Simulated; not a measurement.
## GeS, space group Cmcm: an optical spectrum, step by step

With the program's Python interface.

Notebook, run cell by cell (the value of a cell's last expression is shown):

**Cell 1**
```python
import dft as az
import matplotlib.pyplot as plt
import numpy as np
```

**Cell 2**
```python
xtal = (
    az.Lattice.of([1.934119, -5.528998, 0.0], [1.934119, 5.528998, 0.0], [0.0, 0.0, 3.861751])
    .atom("Ge", [0.8617, 0.1383, 0.25])
    .atom("Ge", [0.1383, 0.8617, 0.75])
    .atom("S", [0.649097, 0.350903, 0.25])
    .atom("S", [0.350903, 0.649097, 0.75])
)

job = (
    xtal.calculation()
    .functional("lda")
    .basis(320, density_ratio=4)
    .kpoints(3, 3, 3)
    .occupations("fixed")
    .mixing("msr1", ndim=4, beta=0.2)
    .optics(energy_step=0.05, nscf_kmesh=(6, 6, 6), spectra_wanted_up_to=8)
)
result = job.run(threads=1, backend="cpu")
spectra = result.optics()
energy, filling = np.asarray(spectra.photon_energy_ev), spectra.band_filling
gapped = filling.kind == "insulating"
eps1 = np.asarray(filling.eps1 if gapped else filling.eps1_interband)[:3].mean(axis=0)
eps2 = np.asarray(filling.eps2 if gapped else filling.eps2_interband)[:3].mean(axis=0)
print("filling:", filling.kind, "- valid up to", round(spectra.valid_up_to_ev, 2), "eV,", spectra.n_bands, "bands")
top = min(10, spectra.valid_up_to_ev)
# mean of xx, yy and zz; between bands only where the bands are partly filled
shown = energy <= top
plt.figure(figsize=(4.8, 3.2))
plt.plot(energy[shown], eps1[shown], label="eps1")
plt.plot(energy[shown], eps2[shown], label="eps2")
plt.xlabel("photon energy (eV)")
plt.legend()
plt.tight_layout()
plt.savefig("optics.png", dpi=100)
peak = int(np.argmax(np.where(shown & (energy > 0.3), eps2, 0)))
print(f"strongest absorption at {energy[peak]:.2f} eV, eps2 = {eps2[peak]:.2f}")
if gapped:
    print("eps_inf, bands beyond those summed included:", np.round(filling.eps_inf[:3], 3))
print("f-sum electrons:", np.round(filling.get("f_sum_n_eff"), 3))
```
Output:
```text
DeckWarning: basis.ecutwfc = 320 eV is below the records' recommended 420 eV, and the density's cutoff is lower with it unless basis.ecutrho_ratio is high enough to keep the records' density cutoff: compare with a run at a higher cutoff
DeckWarning: basis.ecutrho_ratio = 4 (ecutrho = 1280 eV) is below the records' recommended 1680 eV
filling: insulating - valid up to 12.0 eV, 36 bands
strongest absorption at 2.05 eV, eps2 = 54.56
eps_inf, bands beyond those summed included: [27.857 12.582 28.617]
f-sum electrons: [17.796 18.085 17.799]
```

Notes:
- These settings explore the input space; cutoff and mesh may be short of convergence.
- The cutoff lies under the one recommended for these potentials.
- The k-point mesh is coarse, and energy and stress weren't tested for convergence.
- Averages over directions belong to no single polarisation, least of all in layered crystals.
- The structure comes from a database of computed cells and needn't be a stable or known phase.
- Warnings are shown shortened and without file and line.
- Independent-particle spectra on Kohn-Sham bands hold no excitons, and semilocal gaps are too small.
- The whole script took 2.2 min on 1 thread of Arm Neoverse V2 (shared host), peak memory 0.92 GiB.
